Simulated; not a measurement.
## Straining Cu2As

The calculation used DFT PBE, scalar-relativistic, plane waves, PAW. (420 eV cutoff, 10×10×6 k-mesh, Gaussian smearing of 0.10 eV, no spin polarisation)

The relaxed crystal:

```
Cu As
1.0
     3.81996    0.00000    0.00000
     0.00000    3.81996    0.00000
     0.00000    0.00000    5.93680
Cu As
4 2
Direct
  0.50000 0.50000 0.00000
  0.00000 0.00000 0.00000
  0.50000 0.00000 0.29946
  0.00000 0.50000 0.70054
  0.50000 0.00000 0.71147
  0.00000 0.50000 0.28853
```

Deformation: shear that moves c along a by the strain times its height over the a-b plane, the cell held and the atoms relaxed, all within the symmetry that the strain leaves. Energies are extrapolated to zero smearing.

```csv
strain (%),ΔE (meV/atom),a (Å),b (Å),c (Å)
+0.0,0.0,3.820,3.820,5.937
+1.5,0.2,3.820,3.820,5.937
+3.0,0.8,3.820,3.820,5.939
+4.5,1.8,3.820,3.820,5.943
+6.0,3.1,3.820,3.820,5.947
+9.0,6.8,3.820,3.820,5.961
```

(1) What stiffness (1/V) d²E/dε² at zero strain does a cubic fit over all points give?

Results:

(1) A cubic fit gives (1/V) d²E/dε² = 19 GPa at zero strain (the shear constant for this plane and direction).

Wall times with 6 atoms in the input, where recorded: PBE single point, 18 s; PBE relaxation (5 runs), 3 to 3.8 min each. They ran on one thread (processor not recorded). The times give a sense of scale, and aren't a controlled comparison. The program was a development build.
